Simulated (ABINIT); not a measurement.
The system is BiO.

```xyz
2
Lattice="1.9999 1.1546 3.1223 -1.9999 1.1546 3.1223 0.0000 -2.3093 3.1223" Properties=species:S:1:pos:R:3 pbc="T T T"
Bi    0.0000    0.0000    0.0681
O     0.0000    0.0000    2.5078
```

The cell comes from a database or a generator and needn't be the stable form of this composition.

Base run:

- Program: ABINIT 10.8.3 (patched build)
- Functional: RPBE
- Potentials or basis: JTH PAW PBE v2.0
- Cutoff: 762 eV
- k mesh: 8 × 8 × 8
- Occupations: fermi-dirac, width 0.05 eV
- Spin: no spin polarisation

Its results: band gap on the k mesh none (metal or under the smearing width); pressure 1.8 GPa.

Task: After a change of settings the same cell gave: band gap on the k mesh none (metal or under the smearing width); pressure -3.4 GPa. Which change was it?
A. functional from RPBE to LDA
B. functional from RPBE to SCAN
C. functional from RPBE to WC
D. functional from RPBE to BLYP

Result: C.

WC binds more tightly than RPBE, so the same cell stands under less pressure.

Caveats: the PAW data sets were made with another functional, which shifts forces and pressure a little; spin-orbit coupling is left out, which moves the levels of the heavy elements; an odd number of electrons without spin polarisation forces a metal; a magnetic or distorted state may lie lower.

Time and hardware: 11 timed runs behind this (inputs of 2 atoms) took 1.7 to 6.7 min of wall time each (median 1.9 min), on one thread of Arm Neoverse V1. For example: RPBE single point, 1.7 min; LDA single point, 1.7 min; BLYP single point, 1.8 min; WC single point, 1.9 min; PBE single point, 1.9 min; SCAN single point, 6.7 min. This isn't a like-for-like benchmark. The hosts were shared with other jobs, which can slow a run.
